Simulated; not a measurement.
# TlCl: properties at the relaxed cell, part 2 of 2

This session takes TlCl and sets out to repeat the electronic structure at other levels of theory.

DFT PBE+D3(BJ), scalar-relativistic, plane waves, PAW. Steps at another level of theory say so in their titles or inputs.

### Step 4. Levels beside the edges (PBE+D3(BJ) with spin-orbit coupling)

The COD entry's cell or inner coordinates are ideal or old and differ from later refinements, so a difference from it is no clean test against experiment.

input.yaml

```yaml
crystal:
  lattice:
    - [3.9176796992, 0.0, 0.0]
    - [0.0, 3.9176796992, 0.0]
    - [0.0, 0.0, 3.9176796992]
  atoms:
    - { symbol: Tl, position: [0.0, 0.0, 0.0] }
    - { symbol: Cl, position: [0.5, 0.5, 0.5] }
basis:
  ecutwfc: 420
kpoints:
  mp_grid: { grid: [8, 8, 8] }
hamiltonian:
  xc: pbe
  dispersion: d3bj
scf:
  occupations: { method: gaussian, width: 0.02 }
output:
  forces: false
  stress: false
  eigenvalues: true
  eigenstates:
    kpoints:
      - [0.0, 0.0, 0.5]
      - [0.012470362, 0.0, 0.5]
      - [-0.012470362, 0.0, 0.5]
      - [0.0, 0.012470362, 0.5]
      - [0.0, -0.012470362, 0.5]
      - [0.0, 0.0, 0.512470362]
      - [0.0, 0.0, 0.487529638]
      - [0.008817877, 0.008817877, 0.5]
      - [-0.008817877, -0.008817877, 0.5]
      - [0.008817877, 0.0, 0.508817877]
      - [-0.008817877, 0.0, 0.491182123]
      - [0.0, 0.008817877, 0.508817877]
      - [0.0, -0.008817877, 0.491182123]
      - [0.007199767, 0.007199767, 0.507199767]
      - [-0.007199767, -0.007199767, 0.492800233]
      - [0.5, 0.5, 0.5]
      - [0.512470362, 0.5, 0.5]
      - [0.487529638, 0.5, 0.5]
      - [0.5, 0.512470362, 0.5]
      - [0.5, 0.487529638, 0.5]
      - [0.5, 0.5, 0.512470362]
      - [0.5, 0.5, 0.487529638]
      - [0.508817877, 0.508817877, 0.5]
      - [0.491182123, 0.491182123, 0.5]
      - [0.508817877, 0.5, 0.508817877]
      - [0.491182123, 0.5, 0.491182123]
      - [0.5, 0.508817877, 0.508817877]
      - [0.5, 0.491182123, 0.491182123]
      - [0.507199767, 0.507199767, 0.507199767]
      - [0.492800233, 0.492800233, 0.492800233]
    e_range: [-3.345358, 3.345358]
magnetization:
  noncollinear: true
  spin_orbit: true
checkpoint:
  read: start.run
  write: ck
  compress: false
  write_wavefunctions: false
  write_every: 100000
```

On the command line:

```console
$ dft run input.yaml --threads 1 --pin off --max-ram 2560MiB --backend cpu --events-out ev --progress --plain --runs-dir out
```

The program printed:

```text
Warning: checkpoint.read: basis.xc_grid differs: saved 2, current 1 (points along each axis for each point of the dense box; where the key is left out runs that use forces, runs that use the stress, dielectric runs by a finite field, finite-displacement phonons, runs of phonons.displacement_patterns under a GGA or a meta-GGA, phonons by method: dfpt, dielectric runs by the response, runs on support functions, runs on PAW files under a meta-GGA or a hybrid on one, runs at kind: all_electron or under a hybrid on a GGA, runs under a text's formulas of a gradient, and runs on PAW files that evaluate rPW86 or Becke's exchange or LYP's correlation can take a finer level, which can go by the root key accuracy; a number is taken as typed: the saved number, typed, holds this deck to the state's level, where the deck is accepted there); the SCF iterates at this deck's level from the saved density; a trajectory continued from that state goes on on another energy surface; basis.xc_grid: 2, typed and accepted, keeps it on the saved one
Warning: RAYON_NUM_THREADS=1 ignored (pool sized by the plan → 1); use --threads N
Engine: dft, x86_64-unknown-linux-gnu
Pseudopotentials: kind: paw_fr
Pseudopotential: Tl, paw_fr, valence charge 13, recommended cutoff 420 eV (normal), Tl.paw#standard-fr
Pseudopotential: Cl, paw_fr, valence charge 7, recommended cutoff 420 eV (normal), Cl.paw#standard-fr
Functional definition: PBE
  parameter kappa = 0.804
  parameter beta = 0.06672455060314922
  exchange = pbe_x(kappa = kappa, mu = beta*pi^2/3)
  correlation = pbe_c(beta = beta)
non-collinear run that drives no moment, with spin-orbit: no starting moment large enough to seed its density (crystal.atoms[].spin), no starting occupations that ask for one, no magnetisation constraint and no magnetic field, so the semilocal B_xc is pinned to zero
Crystal: 2 atoms, lattice volume = 60.129 Å³
Basis set: ecut = 420 eV, 1189 PW (Γ)
Bands: 28, of which v1, the nominal top of the filled ones, is band 20 counted from 1 (19 counted from 0)
Symmetry: 48 space group operations + 48 with time reversal
Magnetic group: BNS 221.93 (UNI 1595), of the structure as read, at distance tolerance 3.9e-5 Å
k-points: 35 of 512
Projection manifold: j_resolved (fully-relativistic pseudo-atomic orbitals)
Non-local potential: Tl, projectors of the file, l = 0: 2, l = 1: 4, l = 2: 4, l = 3: 2
Non-local potential: Cl, projectors of the file, l = 0: 2, l = 1: 4, l = 2: 4
PAW form: soft (Blöchl's): semilocal exchange-correlation on the pseudo side does not see the compensation charge
PAW one-centre angular grid: Tl, 590 points (default); XC on 64 Gauss nodes
PAW one-centre angular grid: Cl, 110 points (default); XC on 64 Gauss nodes
Initial density: read from a saved state, or passed on in memory by an earlier SCF of this step, an earlier step, the calling program or the single point that the run made first
Initial wavefunctions: pseudopotential atomic-orbital guess
Functional: x = pbe(κ = 0.804, μ = 0.2195149727645171), c = pbe(β = 0.06672455060314922)
iter 1 solved again at ethr=9.11e-8 eV; its pass at ethr=3.10e-3 eV (dr2=1.82e-5 eV) is discarded
SCF iter   1: F=—  HF=-12561.804008 eV  |F-HF|=—  |Δ(HF+E_count)|=         —  Δρ=7.50e-6  dr2=5.15e-8  dr2_m=0.00e0 (ungated)  ethr=9.11e-8  |M|=0.00e0 ∫|m|=0.00e0 μB  |m|>n=0.0e0 m-floor=0.0e0 τ_xc=0.0e0  β_m=0.30  ⟨swp⟩=3.1  Hψ=4188  notcnv=0
preconditioner: auto → Resta (q_TF=auto, 2.271 Å⁻¹)  ε∞=3.6  [insulator: Δε(μ)=1.845 eV  Ē_g=13.172 eV  σ=0.020 eV  W_gap=1.00  n_scr=18 (ndim 8)  ℏωp=21.4 eV  f_vac=0.000  D(μ)=0.00/eV (n_scr^D=0)  ε∞_Penn≈3.6]
spin=Noncollinear: Resta preconditioning applied to the charge; magnetization (m_x, m_y, m_z) channels mix plain (no charge-response kernel on spin).
SCF iter   2: F=-12561.804008 eV  HF=-12561.804008 eV  |F-HF|=2.43e-8  |Δ(HF+E_count)|=   1.38e-8  Δρ=5.89e-6  dr2=2.78e-8  dr2_m=0.00e0 (ungated)  ethr=2.57e-10  |M|=0.00e0 ∫|m|=0.00e0 μB  |m|>n=0.0e0 m-floor=0.0e0 τ_xc=0.0e0  ⟨swp⟩=3.9  Hψ=1312  notcnv=0
WARN: dispersion: an atom stands within reach of a switch of its C6 between two reference coordination numbers of its element: through that C6 alone, e_disp changes by 0.025 eV or more while the distances to its neighbours run over a stretch of 0.05 Å that contains this geometry (sites counted from 0 in the run's list of atoms or, in a supercell that it derives, in that cell's: here a list of 2) — site 0 (Tl): coordination number 2.210 (about 1.84 to 2.58 with every neighbour 0.05 Å farther or nearer), switch near 2.436 between the references 1.930 (weight 0.86) and 2.942 (weight 0.14), e_disp changing by some 0.04 eV. This is how the published method behaves, and the energy and the forces stay consistent. Where you compare this geometry's total energy with another's, compare their components.e_disp too, and, where the geometries are yours to choose, keep both on one side of the switch, which a site's coordination number tells: a relaxation that ends in reach of it can search the other side under relax.adjacent_minimum: search, except where no move that the cell, the constraints and the symmetry allow carries the atom there
SCF 1 converged in 2 iterations: F = -12561.804008 eV  dr2 = 2.78e-8
NSCF: frozen V_eff on 30 k-points
SCF converged after 2 iterations
Magnetization: |M| = 0.0000 μB,  M = (+0.0000, +0.0000, +0.0000) μB
Absolute magnetization: 0.0000 μB (∫|m|)
  site 0: m = (+0.0000, +0.0000, +0.0000) μB, |m| = 0.0000 μB  (R = 1.40 Å)
  site 1: m = (+0.0000, +0.0000, +0.0000) μB, |m| = 0.0000 μB  (R = 1.40 Å)
Free energy (F): -12561.804008 eV
Harris-Foulkes:  -12561.804008 eV  (|F-HF|=2.43e-8)
Internal energy: -12561.804008 eV  (E = F + TS)
E sigma→0 (E₀):  -12561.804008 eV
Fermi energy:    5.271789 eV
--- Per-component energies (eV) ---
  E_band       = -52.157360
  E_kinetic    = 491.756318
  E_local      = -1236.291456  (includes V_loc(G=0)·N_el)
  E_nonlocal   = 345.324258
  E_hartree    = 437.980696
  E_xc         = -337.897154
  E_vxc        = -263.970241  (∫ρ·V_xc dr)
  E_paw        = -10857.191664  (= ΣΔE_a)
  E_vpaw       = -264.938941  (= ΣTr[D̂ρ^β])
  E_aug_tail   = 0.000123  (compensation charges beyond the density's cutoff)
  E_ewald      = -1404.949850
  E_disp       = -0.535280  (pairwise vdW)
  E_smearing   = -0.000000  (= −TS)
  E_closure    = 0.000000  (closes the sum)
  Σ components = -12561.804008   (vs F -12561.804008, Δ=0.00e0)
--- Band table (eV; the first three rows and the last of 35) ---
  k-point 0: bands = ["-9.0733", "-9.0733", "-6.6401", "-6.6401", "-6.6401", "-6.6401", "-4.4923", "-4.4923", "-4.4923", "-4.4923", "-4.3567", "-4.3567", "-0.0303", "-0.0303", "2.9589", "2.9589", "3.1480", "3.1480", "3.1480", "3.1480", "10.4003", "10.4003", "12.3122", "12.3122", "12.3122", "12.3122", "12.5013", "12.5013"]
  k-point 1: bands = ["-9.0452", "-9.0452", "-6.6407", "-6.6407", "-6.6360", "-6.6360", "-4.4927", "-4.4927", "-4.4835", "-4.4835", "-4.3638", "-4.3638", "-0.1327", "-0.1327", "3.0282", "3.0282", "3.1985", "3.1985", "3.2287", "3.2287", "9.8409", "9.8409", "11.4548", "11.4548", "12.3317", "12.3317", "12.4099", "12.4099"]
  k-point 2: bands = ["-8.9756", "-8.9756", "-6.6420", "-6.6420", "-6.6268", "-6.6268", "-4.4945", "-4.4945", "-4.4624", "-4.4624", "-4.3798", "-4.3798", "-0.3742", "-0.3742", "3.1923", "3.1923", "3.3242", "3.3242", "3.5060", "3.5060", "8.4602", "8.4602", "10.8262", "10.8262", "11.9231", "11.9231", "12.6895", "12.6895"]
  k-point 34: bands = ["-8.6262", "-8.6262", "-6.6193", "-6.6193", "-6.6193", "-6.6193", "-4.5308", "-4.5308", "-4.3836", "-4.3836", "-4.3836", "-4.3836", "2.1570", "2.1570", "2.5929", "2.5929", "2.6530", "2.6530", "2.6530", "2.6530", "6.1943", "6.1943", "7.4637", "7.4637", "7.4637", "7.4637", "16.8317", "16.8317"]
```

Run time: 8.2 s. Hardware: 1 thread of Intel Xeon 6975P-C (Granite Rapids), shared host; peak memory 0.45 GiB.

The search puts the valence top at k = (0.000, 0.000, 0.500) and the conduction bottom at (0.500, 0.500, 0.500), 1.85 eV apart.

Effective masses from the curvature, by central differences over 0.02 1/Å, in electron masses along Cartesian directions (n/a: flat, of the wrong sign, or not an extremum):

```
 carrier       band     x     y     z  [110]  [101]  [011]  [111]
    hole  20 spinor  0.64  0.64  0.31   0.64   0.42   0.42   0.48
    hole  19 spinor  0.64  0.64  0.31   0.64   0.42   0.42   0.48
electron  21 spinor  0.36  0.36  0.36   0.36   0.36   0.36   0.36
electron  22 spinor  0.36  0.36  0.36   0.36   0.36   0.36   0.36
```

### Step 5. Comparison of the levels of theory

| level | gap (eV) | pressure (GPa) | CPU time | against the first |
| --- | --- | --- | --- | --- |
| PBE+D3(BJ) | 2.23 | 0.0 | 13 s | × 1 |
| PBE+D3(BJ) with spin-orbit coupling | 1.85 | -0.2 | 9.8 s | × 0.76 |

All at the geometry relaxed with the first. The spin-orbit run may use another mesh or path, so its gap and time are not quite like for like.

### Step 6. What came out

What follows sums up all 2 parts.

```
                                                                           quantity                                         value
                                          gap (PBE+D3(BJ) with spin-orbit coupling)                 1.85 eV, indirect on the path
                            gap over the zone (PBE+D3(BJ) with spin-orbit coupling)                             1.85 eV, indirect
valence top, conduction bottom (fractional k) (PBE+D3(BJ) with spin-orbit coupling)  (0.000, 0.000, 0.500), (0.500, 0.500, 0.500)
                                  hole masses (PBE+D3(BJ) with spin-orbit coupling)  0.31 to 0.64 m0 along the directions sampled
                              electron masses (PBE+D3(BJ) with spin-orbit coupling)  0.36 to 0.36 m0 along the directions sampled
```

What this shows: The gap runs from 1.85 eV with PBE+D3(BJ) with spin-orbit coupling to 2.23 eV with PBE+D3(BJ). Spin-orbit coupling moves it by -0.38 eV. Near these geometries the D3 coefficients change with coordination, as the log warns; steps in energy, slope or pressure can stem from that.
